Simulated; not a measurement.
# RuTe2 (Te2Ru-type): zero-pressure volume and bulk modulus with revPBE + D4

An exercise on one series of results from a longer session: the logs are not shown, and one member is left open.

Computed with an electronic-structure code (DFT revPBE + D4, scalar-relativistic, plane waves, PAW, unless a step's input says otherwise).

2 further runs of the same task are left out: 1 that didn't finish, 1 set aside as unsound or not needed. Runs told in other sessions of the task aren't counted.

**The starting structure**

The structure is orthorhombic, space group Pnnm (No. 58). The conventional cell has a = 5.277 Å, b = 6.403 Å, c = 4.024 Å, α = 90.00°, β = 90.00°, γ = 90.00°. Te (site symmetry m) has 3 Ru at 2.62 to 2.64 Å and 1 Te at 2.89 Å in its first shell of neighbours. Ru (site symmetry 2/m) has 6 Te at 2.62 to 2.64 Å in its first shell of neighbours.

Coordinates:

```cif
data_structure
_symmetry_space_group_name_H-M 'P 1'
_symmetry_Int_Tables_number 1
_cell_length_a 5.2774
_cell_length_b 6.4026
_cell_length_c 4.0236
_cell_angle_alpha 90.000
_cell_angle_beta 90.000
_cell_angle_gamma 90.000
_cell_volume 135.95
loop_
_atom_site_label
_atom_site_type_symbol
_atom_site_fract_x
_atom_site_fract_y
_atom_site_fract_z
_atom_site_occupancy
Te1 Te 0.22070 0.36627 0.00000 1
Te2 Te 0.77930 0.63373 0.00000 1
Te3 Te 0.72070 0.13373 0.50000 1
Te4 Te 0.27930 0.86627 0.50000 1
Ru1 Ru 0.00000 0.00000 0.00000 1
Ru2 Ru 0.50000 0.50000 0.50000 1
```

At PBE, an earlier run found 3.96 GPa for this cell of 22.659 Å³/atom (4×4×6 mesh), mesh gap 0.46 eV, no moment left. The cell is compressed at this level.

Set-up of the first run:

Contents of input.yaml:

```yaml
crystal:
  lattice:
    - [5.2773783894, -9.0e-09, 0.0]
    - [-1.09e-08, 6.4026466218, 0.0]
    - [0.0, 0.0, 4.0235739407]
  atoms:
    - { symbol: Te, position: [0.2206953109, 0.3662653074, 0.0] }
    - { symbol: Te, position: [0.7793046891, 0.6337346926, 0.0] }
    - { symbol: Te, position: [0.7206953058, 0.1337347018, 0.5] }
    - { symbol: Te, position: [0.2793046942, 0.8662652982, 0.5] }
    - { symbol: Ru, position: [0.0, 0.0, 0.0], spin: 0.05 }
    - { symbol: Ru, position: [0.5, 0.5, 0.5], spin: -0.05 }
basis:
  ecutwfc: 420
  ecutrho_ratio: 4
kpoints:
  mp_grid: { grid: [4, 4, 6] }
hamiltonian:
  xc: revpbe
  dispersion: d4
scf:
  occupations: { method: gaussian, width: 0.05 }
output:
  forces: true
  stress: true
  eigenvalues: true
  populations: true
magnetization:
  spin_polarized: true
relax:
  f_tol: 0.02
  max_steps: 40
  cell: { stress_tol: 0.2, fix: [volume] }
checkpoint:
  read: start.run
  write: ck
  compress: false
  write_wavefunctions: false
  write_every: 100000
```

start.run holds the state of a PBE run on this cell.

Started as:

```sh
$ dft run input.yaml --threads 4 --pin off --max-ram 8192MiB --backend cpu --events-out ev --progress --plain --runs-dir out
```

Among the steps run: At the given cell; Stepping to 22.548 Å³/atom; Volume × 0.98 of the new zero; Volume × 1.02 of the new zero; Volume × 0.96 of the new zero; Volume × 1.04 of the new zero.

One of the session's tables, all rows but one given; the rest of the session is left out.

It belongs to the step «Energy and pressure against volume». 

```
volume (Å³/atom)  energy (meV/atom)  pressure (GPa)
          21.646              13.77            5.26
          22.097               3.08            2.39
          22.548               0.00           -0.15
          22.999                  ?               ?
          23.450              13.33           -4.41
```

**Question.** Estimate the row for volume (Å³/atom) = 22.999.

Worked estimate for «energy (meV/atom)». A straight line through the neighbours (22.548, 0.00) and (23.450, 13.33) gives 0.00 + (13.33 − 0.00) × (22.999 − 22.548) / (23.450 − 22.548) = 6.67; a parabola fitted to 3 rows on both sides gives 3.42.

The run gave: energy (meV/atom): 3.67; pressure (GPa): -2.41. In «energy (meV/atom)» the line misses by +3.00 and the parabola by -0.25.

Limits of these values: Warnings in the runs' records: seeded moment not kept, relaxed geometry near dispersion switch.

Time and hardware: 7 of the runs behind this (inputs of 6 atoms) took 29 to 60 s of wall time each (median 58 s), on 4 threads of Arm Neoverse V1. Among them: PBE fixed-volume relaxation, 55 s. The hosts were shared with other jobs. The program was a development build.
